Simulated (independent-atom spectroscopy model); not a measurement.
# X-ray fluorescence of TiFeO₃

Material: TiFeO₃, density 4.783 g/cm³ (from a cell in the Crystallography Open Database). Simulated primary fluorescence of a thick homogeneous sample (Sherman equation, xraylib cascade cross sections); no secondary enhancement or detector response. Only a fixed set of main lines is modelled (Kα, Kβ; from Sc Lℓ, Lη, Lα, Lβ1-4,6,15, Lγ1-3; from Gd Mα and Mβ, which are rough), and Siegbahn partners within 80 eV are merged at their weighted mean. Lines under 1 keV or 0.3 % are left out.

Conditions: 17.479 keV photons, incidence 45°, take-off 45° from the surface.

```
energy (keV)  assignment  relative intensity  depth (μm)
       4.509    Ti Kα1,2                39.7          10
       4.932    Ti Kβ1,3                 6.3          13
       6.400    Fe Kα1,2               100.0         8.8
       7.058    Fe Kβ1,3                16.8          11
```

The depth is the 1/e sampling depth of each line in this geometry.

No peak is listed for O: its lines are not excited, lie outside the range or fall under the cut.
